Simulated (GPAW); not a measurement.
KCaF3: single point with PBE

The system is KCaF3.

```xyz
5
Lattice="4.4817 0.0000 0.0000 0.0000 4.4817 0.0000 0.0000 0.0000 4.4817" Properties=species:S:1:pos:R:3 pbc="T T T"
Ca    0.0120   -0.0212    0.0024
K     2.2377    2.2417    2.3003
F     2.2513    0.0195   -0.0484
F     0.0468    0.0005    2.2483
F     0.0003    2.2087    0.0023
```

The cell comes from a database or a generator and needn't be the stable form of this composition.

The cell isn't the ideal one: atoms moved at random, drawn with an rms of 0.05 Å.

| Item | Value |
| --- | --- |
| Program | GPAW 26.7.0 |
| Task | single point |
| Functional | PBE |
| Potentials or basis | GPAW PAW data sets (gpaw-data 1.2.1) |
| Cutoff | 800 eV |
| Basis | pw |
| k mesh | 6 × 6 × 6 |
| Occupations | fermi-dirac, width 0.05 eV |
| Spin | no spin polarisation |

```yaml
Pressure: -1.0 GPa
Largest_force: 0.157 eV/Å
Band_gap_on_the_k_mesh: 6.14 eV, indirect (least direct gap 6.31 eV)
```

Forces on the atoms (eV/Å):
```
Ca  -0.011 -0.015  0.056
K   -0.007 -0.039  0.009
F    0.029 -0.054  0.011
F   -0.013 -0.048 -0.070
F    0.002  0.156 -0.006
```

Levels at points of the mesh, in eV from the valence-band top:
```
           k point  band 17  band 18  band 19  band 20  band 21  band 22  band 23  band 24
(0.00, 0.00, 0.00)    -0.38    -0.18    -0.18    -0.17     6.14     8.88     8.88     8.89
(0.00, 0.00, 0.50)    -0.61    -0.49    -0.25    -0.24     8.20     8.80     9.22     9.63
(0.00, 0.50, 0.00)    -0.61    -0.50    -0.25    -0.24     8.20     8.79     9.23     9.62
(0.00, 0.50, 0.50)    -0.56    -0.56    -0.47    -0.01     9.15     9.41     9.43     9.44
(0.50, 0.00, 0.00)    -0.61    -0.48    -0.25    -0.24     8.19     8.80     9.22     9.62
(0.50, 0.00, 0.50)    -0.56    -0.55    -0.49    -0.01     9.15     9.42     9.43     9.45
(0.50, 0.50, 0.00)    -0.56    -0.55    -0.48    -0.01     9.15     9.41     9.43     9.45
(0.50, 0.50, 0.50)    -1.25    -0.01     0.00     0.00     9.62     9.68     9.69     9.99
```

It took 3.1 min on 1 thread of AMD EPYC 7R13 Processor (Zen 3) (shared host), peak memory 0.6 GiB.

A k mesh can miss the band edges.
